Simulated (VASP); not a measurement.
## Al3Ni2: single point with PBE

Al3Ni2:

```
CELL_PARAMETERS angstrom
3.92146 0.00000 0.00000
-1.96073 3.39608 0.00000
0.00000 0.00000 4.75820
ATOMIC_POSITIONS crystal
Al 0.00000 0.00000 0.00000
Al 0.33333 0.66667 0.64603
Al 0.66667 0.33333 0.35397
Ni 0.33333 0.66667 0.14744
Ni 0.66667 0.33333 0.85256
```

The cell comes from a database or a generator and needn't be the stable form of this composition.

The cell isn't the ideal one: equal strain along all axes, cell held, atoms relaxed: -3.0 %.

```json
{
 "Program": "VASP 6.6.1",
 "Task": "single point",
 "Functional": "PBE",
 "Potentials or basis": "VASP PAW PBE potentials, release 64 (Al, Ni)",
 "Cutoff": "520 eV",
 "k mesh": "12 × 12 × 8",
 "Occupations": "gaussian, width 0.1 eV",
 "Spin": "no spin polarisation",
 "Dipole correction": "no",
 "Further INCAR settings": "ALGO = Fast; EDIFF = 1e-06; NBANDS = 22"
}
```

| Property | Result |
| --- | --- |
| Pressure | 14.7 GPa |
| Largest force | 0.012 eV/Å |
| Band gap on the k mesh | none (metal or under the smearing width) |

Forces on the atoms (eV/Å):
```
Al   0.000  0.000  0.000
Al   0.000  0.000  0.004
Al   0.000  0.000 -0.004
Ni   0.000  0.000  0.012
Ni   0.000  0.000 -0.012
```

Stress tensor (GPa, compression positive):
```
14.33  0.00  0.00
 0.00 14.33  0.00
 0.00  0.00 15.34
```

Levels at points of the mesh, in eV from the Fermi level:
```csv
k point,band 12,band 13,band 14,band 15,band 16,band 17,band 18,band 19
"(0.00, 0.00, 0.00)",-1.81,-1.39,1.31,1.31,3.29,3.29,4.71,5.22
"(0.50, 0.00, 0.00)",-1.99,-1.68,-1.66,-1.30,1.48,2.25,2.43,4.91
"(0.00, 0.00, 0.50)",-1.92,2.84,2.84,2.94,2.94,3.33,4.51,4.64
"(0.50, 0.00, 0.50)",-1.90,-1.87,-1.13,-0.33,1.60,2.25,3.53,6.65
```

Wall time 3.6 min on 1 thread of AMD EPYC 7R13 Processor (Zen 3) (shared host), peak memory 0.26 GiB.

Spin polarisation is off, so any magnetic state and its effect on volume and gap are missing.
